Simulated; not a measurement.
A plane-wave DFT run (scalar-relativistic PAW potentials unless the input names others): input and command.

```yaml
crystal:
  lattice:
    - [4.1210444569, 0.0, -0.0035207974]
    - [0.0, 4.1210459609, 0.0]
    - [-2.0620760632, 0.0, 1.7771872714]
  atoms:
    - { symbol: Pt, position: [0.0, 0.0, 0.0] }
    - { symbol: Pt, position: [0.5, 0.5, 0.0] }
basis:
  ecutwfc: 420
kpoints:
  mp_grid: { grid: [9, 9, 19] }
hamiltonian:
  xc: lda
scf:
  occupations: { method: gaussian, width: 0.1 }
  max_iter: 60
output:
  forces: true
  eigenvalues: true
  stress: true
total_charge: 4
```

```bash
dft run input.yaml --threads 4 --pin off --max-ram 8192MiB --backend cpu --events-out ev --progress --plain --runs-dir out
```

Abridged log:
```
Basis set: ecut = 420 eV, 607 PW (Γ)
Bands: 20, of which v1, the nominal top of the filled ones, is band 16 counted from 1 (15 counted from 0)
Symmetry: 8 space group operations
k-points: 430 of 1539
SCF iter   1: F=—  HF=-24589.743012 eV  |F-HF|=—  |Δ(HF+E_count)|=         —  Δρ=3.68e-1  dr2=3.52e1  ethr=1.77e-3  ⟨swp⟩=5.5  Hψ=42058  notcnv=0
SCF iter   2: F=—  HF=-24578.987688 eV  |F-HF|=—  |Δ(HF+E_count)|=    1.08e1  Δρ=1.60e-1  dr2=7.29e0  ethr=1.77e-3  ⟨swp⟩=3.0  Hψ=22034  notcnv=0  defer=16
SCF iter   3: F=—  HF=-24576.717692 eV  |F-HF|=—  |Δ(HF+E_count)|=    2.27e0  Δρ=1.20e-2  dr2=1.86e-2  ethr=1.77e-3  ⟨swp⟩=3.3  Hψ=22059  notcnv=0  defer=16
SCF iter   4: F=—  HF=-24576.763412 eV  |F-HF|=—  |Δ(HF+E_count)|=   4.57e-2  Δρ=5.41e-3  dr2=3.68e-3  ethr=5.80e-5  ⟨swp⟩=2.3  Hψ=16297  notcnv=0  defer=17
SCF iter   5: F=—  HF=-24576.762597 eV  |F-HF|=—  |Δ(HF+E_count)|=   8.14e-4  Δρ=1.25e-3  dr2=1.94e-4  ethr=1.15e-5  ⟨swp⟩=2.6  Hψ=14859  notcnv=0  defer=17
SCF iter   6: F=—  HF=-24576.762564 eV  |F-HF|=—  |Δ(HF+E_count)|=   3.33e-5  Δρ=7.70e-5  dr2=4.54e-7  ethr=6.06e-7  ⟨swp⟩=2.3  Hψ=14924  notcnv=0  defer=17
SCF iter   7: F=—  HF=-24576.762552 eV  |F-HF|=—  |Δ(HF+E_count)|=   1.21e-5  Δρ=2.64e-5  dr2=9.15e-8  ethr=3.13e-10  ⟨swp⟩=5.7  Hψ=41511  notcnv=0
SCF iter   8: F=-24576.762552 eV  HF=-24576.762552 eV  |F-HF|=8.73e-11  |Δ(HF+E_count)|=   3.28e-8  Δρ=2.99e-6  dr2=7.02e-10  ethr=2.86e-10  ⟨swp⟩=2.0  Hψ=31088  notcnv=0
SCF 1 converged in 8 iterations: F = -24576.762552 eV  dr2 = 7.02e-10
SCF converged after 8 iterations
Free energy (F): -24576.762552 eV
Harris-Foulkes:  -24576.762552 eV  (|F-HF|=8.73e-11)
Internal energy: -24576.747656 eV  (E = F + TS)
E sigma→0 (E₀):  -24576.755104 eV
Entropy (-TS):   -0.014896 eV (-7.448 meV/atom)
Fermi energy:    20.505680 eV
--- Forces (eV/Å), atoms counted from 1 ---
  atom   1  Pt     0.00000000     0.00000000     0.00000000
  atom   2  Pt     0.00000000     0.00000000     0.00000000
--- Stress (GPa, compression-positive) ---
      -37.621788       0.000000       0.247971
        0.000000     -37.689451       0.000000
        0.247971       0.000000     -13.548246
  P = ⅓ Tr σ = -29.6198 GPa (-296.198 kbar)
```

**Question.** Find the fault.

**Answer.** The fault is a net charge on a solid that should be neutral, 4 electrons a cell too few, offset by a uniform background, so that energy and pressure hang on that convention (total_charge: not typed → 4, the first being the value of the sound run). Setting it back cures it. The run converged all the same, with a total energy on another zero, pressure -29.62 GPa (with the neutralising background of the charged cell), largest force 0.000 eV/Å, no gap on the mesh, so convergence alone doesn't show that an input is right. A reference run from the same start on usual settings converged with pressure -4.65 GPa, largest force 0.000 eV/Å, no gap on the mesh.

Time: 5.6 s on 4 threads of Intel(R) Xeon(R) Processor @ 2.70GHz, with other jobs on the host, peak memory 0.5 GiB.